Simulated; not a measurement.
**How far is PAW off for CsAu?**

```yaml
crystal:
  lattice:
    - [4.25800, 0.00000, 0.00000]
    - [0.00000, 4.25800, 0.00000]
    - [0.00000, 0.00000, 4.25800]
  atoms:
    - { symbol: Cs, position: [0.50000, 0.50000, 0.50000] }
    - { symbol: Au, position: [0.00000, 0.00000, 0.00000] }
```

Atoms are numbered in the order listed.

The structure is an experimental refinement, used without relaxation.

Spin–orbit coupling is left out, though it moves levels of the heavy atoms by tenths of an eV or more.

Levels of theory: DFT, LDA, PAW with the program's default frozen-core files, scalar-relativistic; DFT, LDA, all-electron LAPW, scalar-relativistic.

For PAW: a Γ-centred 10×10×10 k mesh, Fermi–Dirac smearing of 0.05 eV, cutoff 420 eV, no spin polarisation; the PAW files were made with PBE, and the program remakes their frozen cores for this functional. LAPW targets a basis error of 0.5 meV/atom. The runs share mesh, smearing and spin set-up. Plane-wave (PAW) pressures include the program's estimate of the Pulay term.

Stress and pressure are positive in compression.

Levels count from the top of the valence band.

```json
{"quantity": "pressure (GPa)", "PAW": "-2.16", "LAPW": "-2.16"}
{"quantity": "band gap (eV)", "PAW": "0.889", "LAPW": "0.891"}
{"quantity": "highest filled level at R (eV)", "PAW": "0.000", "LAPW": "0.000"}
{"quantity": "lowest empty level at R (eV)", "PAW": "1.561", "LAPW": "1.562"}
{"quantity": "highest filled level at M (eV)", "PAW": "-1.126", "LAPW": "-1.125"}
{"quantity": "lowest empty level at M (eV)", "PAW": "3.535", "LAPW": "3.537"}
{"quantity": "highest filled level at Γ (eV)", "PAW": "-2.029", "LAPW": "-2.027"}
{"quantity": "lowest empty level at Γ (eV)", "PAW": "4.021", "LAPW": "4.023"}
```

PAW's pressure differs from the LAPW value by about 0.01 GPa or less.

Of two timed runs behind this (inputs of 2 atoms), the shorter took 9.1 s of wall time and the longer 24 s, on one thread (processor not recorded). Launch command: `dft run input.yaml --threads 1 --pin off --max-ram 2048MiB --backend cpu --events-out ev --progress --plain --runs-dir out`. The program was a development build.
